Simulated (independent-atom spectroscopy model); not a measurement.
TlCl₂: microprobe k-ratios

Material: TlCl₂, density 4.792 g/cm³ (from a DFT-relaxed cell). Simulated microprobe data: single-scattering Monte Carlo (8000 tracks, Dirac elastic cross sections, Joy-Luo stopping), k-ratios against notional pure-element standards, absorption on the way out, no fluorescence or Coster-Kronig feeding. H to Be give no line.

Input settings:

```yaml
task: "epma"
elements: ["Tl", "Cl"]
counts: [1, 2]
density: 4.792   # g/cm^3
beam_energy: 10.0   # keV
take_off_angle: 40   # deg
```

Beam 10 keV at normal incidence, take-off angle 40°.

```
 line  mass share (%)  k-ratio  k / mass fraction  escaping fraction  mean depth (nm)
Tl Mα            74.2    0.673               0.91               0.90              190
Cl Kα            25.8    0.277               1.08               0.80              180
```

Run: 0.29 s of CPU time on 1 thread of Intel(R) Xeon(R) Processor @ 2.60GHz (shared host), peak memory 0.87 GiB. The time includes the standards where they had not yet been cached.
